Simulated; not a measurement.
Density of states of Hf$_{3}$N$_{2}$ (R3m, a = 3.163 Å, b = 3.163 Å, c = 23.597 Å, α = 90.00°, β = 90.00°, γ = 120.00°), in states per eV and primitive cell, averaged over bins of 0.4 eV. Theory: DFT PBEsol, scalar-relativistic, plane waves, PAW.

Plane waves to 420 eV, a k mesh through Γ of 12×12×12 on the computed 5-atom cell and Gaussian smearing (0.10 eV); no spin polarisation.

The cell is relaxed at this level. The states (both spins) are summed by tetrahedra on a 18×18×18 mesh at the self-consistent density. Energies are bin centres; the table starts no lower than −8 eV and ends at 6 eV, or lower where the solved bands end.

It is a metal at this level.

```
E − E_F (eV) total Hf 5d N 2p Hf 6s N 2s
       -7.75   0.17   0.05  0.07   0.03  0.00
       -7.35   1.20   0.37  0.60   0.16  0.01
       -6.95   2.39   0.71  1.25   0.31  0.03
       -6.55   1.70   0.53  0.92   0.16  0.02
       -6.15   3.32   0.97  1.92   0.26  0.04
       -5.75   4.17   1.06  2.58   0.32  0.05
       -5.35   1.75   0.46  1.07   0.14  0.02
       -4.95   4.77   1.42  3.09   0.11  0.01
       -4.55   5.20   1.60  3.33   0.11  0.01
       -4.15   5.33   1.41  3.71   0.06  0.01
       -3.75   0.01   0.00  0.01   0.00  0.00
       -3.35   0.00   0.00  0.00   0.00  0.00
       -2.95   0.05   0.01  0.01   0.03  0.01
       -2.55   1.02   0.62  0.09   0.22  0.03
       -2.15   2.09   1.39  0.23   0.34  0.04
       -1.75   1.65   1.18  0.16   0.23  0.01
       -1.35   3.17   2.45  0.23   0.31  0.03
       -0.95   1.47   1.21  0.10   0.06  0.02
       -0.55   2.52   2.12  0.23   0.08  0.01
       -0.15   3.41   2.56  0.49   0.16  0.03
        0.25   2.26   1.82  0.27   0.07  0.02
        0.65   1.72   1.40  0.20   0.05  0.02
        1.05   1.04   0.89  0.10   0.02  0.01
        1.45   2.41   1.97  0.25   0.08  0.03
        1.85   2.56   2.09  0.26   0.09  0.04
        2.25   2.14   1.72  0.20   0.09  0.06
        2.65   2.56   2.02  0.28   0.12  0.07
        3.05   3.26   2.66  0.36   0.09  0.05
        3.45   2.99   2.37  0.31   0.10  0.10
        3.85   4.13   3.21  0.43   0.17  0.17
        4.25   4.47   3.36  0.48   0.19  0.27
        4.65   4.54   3.43  0.43   0.19  0.29
```

The columns after the total are the main Löwdin projections on the occupied valence shells of the potentials; 3 others are left out. The rest of the total lies in those, in shells that are empty in the free atom, which aren't projected, and between the atoms.

Spin-orbit coupling is left out, which matters for the bands of heavy elements.

Whether Hf3N2 exists in this form wasn't checked.

Cost: 1 run of about 4.9 core-minutes, on Intel Xeon Platinum 8259CL (Skylake/Cascade Lake) (shared hosts).